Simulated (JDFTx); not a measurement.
Write the native input for JDFTx 1.7.0 (patched build) that does the following.

```
Task                                    : single point
Functional                              : PBEsol
Potentials or basis                     : PseudoDojo-SR-PBEsol-0.4.1-standard with smoothed tails
Cutoff                                  : 1143 eV
Density cutoff                          : 9143 eV
k mesh                                  : 7 × 7 × 4
Occupations                             : fermi-dirac, width 0.05 eV
Spin                                    : no spin polarisation
Local potential set to -Z/r beyond      : 6 bohr
Bands                                   : 39
Density cutoff over wavefunction cutoff : 8
Max SCF steps                           : 100
SCF threshold on the energy             : 1e-09 Ha
Solver of the electrons                 : scf
Further solve for the empty bands       : yes
```

Crystal: Mg3Sb2.

```
CELL_PARAMETERS angstrom
4.58200 0.00000 0.00000
-2.29100 3.96813 0.00000
0.00000 0.00000 7.24400
ATOMIC_POSITIONS crystal
Sb 0.67979 0.34187 0.76064
Sb 0.33517 0.66624 0.23808
Mg 0.99633 0.01243 0.00115
Mg 0.66180 0.32716 0.36887
Mg 0.32705 0.67493 0.63198
```

The cell isn't the ideal one: atoms moved at random, drawn with an rms of 0.05 Å.

These files were run (other wordings do the same):

Mg3Sb2.in

```
lattice \
    8.6587251030    -4.3293625515     0.0000000000 \
    0.0000000000     7.4986759035     0.0000000000 \
    0.0000000000     0.0000000000    13.6891760468
coords-type Lattice
ion Sb     0.6797930000     0.3418750000     0.7606440000 1
ion Sb     0.3351670000     0.6662370000     0.2380850000 1
ion Mg    -0.0036720000     0.0124290000     0.0011490000 1
ion Mg     0.6618000000     0.3271570000     0.3688740000 1
ion Mg     0.3270500000     0.6749260000     0.6319780000 1

ion-species pseudo/Sb.upf
ion-species pseudo/Mg.upf
elec-cutoff 42 336
elec-ex-corr gga-PBEsol
kpoint-folding 7 7 4
elec-smearing Fermi 0.0018374661
elec-n-bands 39
electronic-SCF nIterations 100 energyDiffThreshold 1e-09
electronic-minimize nIterations 30 energyDiffThreshold 1e-7
converge-empty-states yes
forces-output-coords Cartesian

dump-name run.$VAR
dump End Ecomponents EigStats BandEigs Kpoints Forces Stress
```

Potentials or basis: PseudoDojo-SR-PBEsol-0.4.1-standard with smoothed tails.

The run is started by

```bash
$ jdftx -c 1 -i Mg3Sb2.in -o Mg3Sb2.out
```

Results of the run:

The pressure is -0.2 GPa and the largest force is 0.740 eV/Å. The band gap on the k mesh is 0.38 eV, indirect (least direct gap 1.12 eV).

Caveat: spin-orbit coupling is left out, which moves the levels of the heavy elements; an odd mesh through Γ misses points on the zone boundary, where band edges often lie.

It took 14 min on 1 thread of AMD EPYC 9R45 96-Core Processor (Zen 5) (shared host), peak memory 1.9 GiB.
